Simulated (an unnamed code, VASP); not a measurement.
One calculation of AlP, two programs

INCAR

```
  PREC = Accurate
  ENCUT = 520
  EDIFF = 1E-7
  ISMEAR = -1
  SIGMA = 0.05
  LREAL = False
  LASPH = True
  NELM = 100
  ALGO = Normal
  ISIF = 2
  LWAVE = False
  LCHARG = False
  GGA = PE
  NBANDS = 11
```

File KPOINTS:

```
regular mesh
0
Gamma
  8 8 8
```

POSCAR

```
AlP
1.0
    0.0000000000      2.7255000000      2.7255000000
    2.7255000000      0.0000000000      2.7255000000
    2.7255000000      2.7255000000      0.0000000000
P Al
1 1
Direct
    0.7675500000      0.7486220000      0.7309210000
    0.0038790000     -0.0087620000     -0.0015100000
```

input.yaml

```yaml
crystal:
  lattice:
    - [0.0, 2.7255, 2.7255]
    - [2.7255, 0.0, 2.7255]
    - [2.7255, 2.7255, 0.0]
  atoms:
    - { symbol: P, position: [0.76755, 0.748622, 0.730921] }
    - { symbol: Al, position: [0.003879, -0.008762, -0.00151] }
hamiltonian:
  xc: pbe
  pseudopotentials: { kind: paw }
kpoints:
  mp_grid: { grid: [8, 8, 8] }
scf:
  occupations: { method: fermi_dirac, width: 0.05 }
output:
  forces: true
  stress: true
  eigenvalues: true
```

Change from the starting cell: atoms moved at random, drawn with an rms of 0.05 Å.

Alike in both runs: task single point; functional PBE; k mesh 8 × 8 × 8; occupations fermi-dirac, width 0.05 eV; no spin polarisation.

```csv
,VASP,unnamed code
version,VASP 6.6.1,unnamed code
potentials or method,"VASP PAW PBE potentials, release 64 (P, Al)",unnamed-code PAW
plane-wave cutoff (eV),520,420
valence electrons in the cell,8,8
```

The unnamed code gave:

```
gap on the k mesh at the Fermi level (eV)       : 1.40
least direct gap on the mesh (eV)               : 3.18
pressure (GPa)                                  : 2.9
largest component of the traceless stress (GPa) : 2.06
rms of the force components (eV/Å)              : 0.404
```

Q: What did VASP give for the same quantities?

A: gap on the k mesh at the Fermi level (eV): 1.39; least direct gap on the mesh (eV): 3.18; pressure (GPa): 2.8; largest component of the traceless stress (GPa): 2.05; rms of the force components (eV/Å): 0.402.

Atom by atom the forces differ by 0.002 eV/Å (rms over components). The functional is the same, so the differences come from potentials, cutoffs and numerics.

A k mesh can miss the band edges.

Time and hardware:

|  | VASP | unnamed code |
| --- | --- | --- |
| wall time | not given | 7.2 s |
| run on | 1 core | 1 thread |
| processor | AMD EPYC 9R45 (Zen 5) | Intel Xeon at 2.3 GHz |
| launch command | `mpirun -np 1 vasp_std > vasp.out` | `dft run input.yaml --threads 1 --pin off --max-ram 3584MiB --backend cpu --events-out ev --progress --plain --runs-dir out` |

Each time is that of a single run on a host shared with other jobs, which can slow it. A run may also have computed things that aren't shown. The unnamed code was a development build.
